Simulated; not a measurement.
**TlBi$_{2}$: how the axes shrink under pressure**

TlBi$_{2}$, P6/mmm, a = 5.765 Å, c = 3.395 Å. The structure is a Materials Project entry; whether it is the stable form wasn't checked. The program: PBE, PAW, 420 eV, Γ-centred 9×9×12 mesh on 3 atoms, Gaussian smearing 0.10 eV; no spin polarisation. Cell and atoms are relaxed at each pressure, and no other structure is tried, so the rows at high pressure may lie past a change of phase. y = 100 ln(c/c0) with c0 = 3.3955 Å, so nearly a change in per cent. The pressures are the targets, met within 0.01 GPa.

| P (GPa) | y | 100 ln(a/a0) |
| --- | --- | --- |
| -2.0 | ? | ? |
| 0.0 | 0.00 | 0.00 |
| 2.0 | -1.52 | -1.45 |
| 5.0 | -3.39 | -3.19 |
| 10.0 | -5.70 | -5.46 |
| 20.0 | -8.93 | -8.67 |
| 40.0 | -13.03 | -12.87 |

Q: Fit y = c1 P + c2 P² to the other rows, give the linear compressibility along c, and predict the missing y.

A: Least squares on the rows shown. y = −0.6169 P + 0.007336 P². The linear compressibility along c is −c1/100 = 6.17 per TPa, against 5.89 along a from the same fit to the last column (its missing entry is 1.85): the crystal is about as stiff along both at low pressure. The runs next to zero pressure give 8.70 and 8.28, so a parabola over the whole range misstates the start. With a term in P³ added, the coefficient of P becomes -0.7628, 24 % more, which shows how far this figure hangs on the form. At P = -2.0 the fit asked for gives 1.26. The run gave 1.95, so the fit is 0.69 too low, within twice the rms miss on the fitted rows (0.36).

The mesh isn't the same in all rows (9×9×12, 9×9×14). Spin–orbit coupling is left out, which can shift energies with elements as heavy as these.

Time and hardware: 7 of the runs behind this (inputs of 3 atoms) needed 27 to 67 s of wall time each (median 56 s), on 1 to 2 threads of Arm Neoverse V2 (where recorded). Among them: PBE cell relaxation, 27 s on 2 threads. Some hosts were shared, and the program was a development build.
